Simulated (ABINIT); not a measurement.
**InRh in ABINIT: convergence with boxcutmin**

Input of the first run (boxcutmin 1.3); the others differ in this setting and in those tied to it:

The input run.abi:

```
pp_dirpath "./"
pseudos "In.upf, Rh.upf"

acell 3.196 3.196 3.196 Angstrom
rprim
     1.0000000000     0.0000000000     0.0000000000
     0.0000000000     1.0000000000     0.0000000000
     0.0000000000     0.0000000000     1.0000000000
ntypat 2
znucl 49 45
natom 2
typat 1 2
xred
     0.5000000000     0.5000000000     0.5000000000
     0.0000000000     0.0000000000     0.0000000000

ecut 1197.300995 eV

kptopt 1
ngkpt 8 8 8
nshiftk 1
shiftk 0.0 0.0 0.0

ixc 11

nband 19
occopt 7
tsmear 0.05 eV

nstep 100
tolvrs 1.0e-10
boxcutmin 1.3

iomode 3
prtwf 0
prtden 0
prteig 0
prtebands 0
enunit 2
```

Potentials or basis: PseudoDojo NC SR PBE v0.4.1 standard.

The run is started by

```bash
$ abinit run.abi > log 2>&1
```

Hardware: 1 thread of Arm Neoverse V1, on a shared host.

| boxcutmin | energy less the tightest run, at zero smearing (meV/atom) | SCF cycles | CPU time (s) | peak memory (GiB) |
| --- | --- | --- | --- | --- |
| 1.3 | -0.15 | 11 | 43 | 0.08 |
| 1.5 | 0.05 | 11 | 51 | 0.09 |
| 1.7 | 0.00 | 11 | 53 | 0.09 |
| 1.85 | 0.00 | 11 | 61 | 0.09 |
| 2 | 0.00 | 11 | 69 | 0.1 |
| 2.3 | 0.00 | 11 | 86 | 0.11 |
| 2.7 | 0.00 | 11 | 100 | 0.12 |

Against the tightest run, the energy stays within 1 meV/atom from 1.3 on. The tightest run that finished is the yardstick and may itself not be fully converged.
